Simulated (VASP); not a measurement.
TaO2 under changes of volume

One of the cells (12.258 Å³/atom); the others are scaled copies at fixed shape and fractional positions:

```
CELL_PARAMETERS angstrom
5.04031 0.00000 0.00000
0.00000 5.04031 0.00000
0.00000 0.00000 2.89515
ATOMIC_POSITIONS crystal
Ta 0.50000 0.50000 0.00000
Ta 0.00000 0.00000 0.50000
O 0.78528 0.78528 0.00000
O 0.21472 0.21472 0.00000
O 0.28528 0.71472 0.50000
O 0.71472 0.28528 0.50000
```

The cell comes from a database or a generator and needn't be the stable form of this composition.

```yaml
Program: VASP 6.6.1
Functional: PBE
Potentials_or_basis: VASP PAW PBE potentials, release 64 (Ta_pv, O)
Cutoff: 520 eV
k_mesh: 6 × 6 × 9
Occupations: fermi-dirac, width 0.05 eV
Spin: no spin polarisation
```

| volume (Å³/atom) | energy over the lowest point (meV/atom) | pressure (GPa) | largest force (eV/Å) |
| --- | --- | --- | --- |
| 11.297 | 33.18 | 17.5 | 0.139 |
| 11.537 | 11.82 | 10.8 | 0.180 |
| 11.778 | 0.00 | 4.7 | 0.218 |
| 12.258 | ? | ? | ? |
| 12.499 | 12.44 | -9.8 | 0.314 |
| 12.739 | 29.89 | -13.7 | 0.341 |

Question: What does the run at 12.258 Å³/atom give?

Answer: Energy over the lowest point 1.15 meV/atom; pressure -5.5 GPa; largest force 0.285 eV/Å.

Worked out: A Birch-Murnaghan fit of order 3 (a polynomial in V^(-2/3)) to the other rows has its minimum at 12.00 Å³/atom with B0 = V·E''(V) = 258 GPa and B' = 4.4 at fixed shape and positions, which overstates the stiffness. It gives 1.13 meV/atom at 12.258 Å³/atom, against the run's 1.15, and -dE/dV = -5.3 GPa, against -5.5.

Energies are extrapolated to zero smearing.

Time and hardware: 6 timed runs behind this (PBE equation of state; inputs of 6 atoms) took 45 to 65 s of wall time each (median 62 s), on one MPI rank of Intel Xeon Platinum 8559C (Emerald Rapids). Launch command: `mpirun -np 1 vasp_std > vasp.out`. The hosts were shared with other jobs.
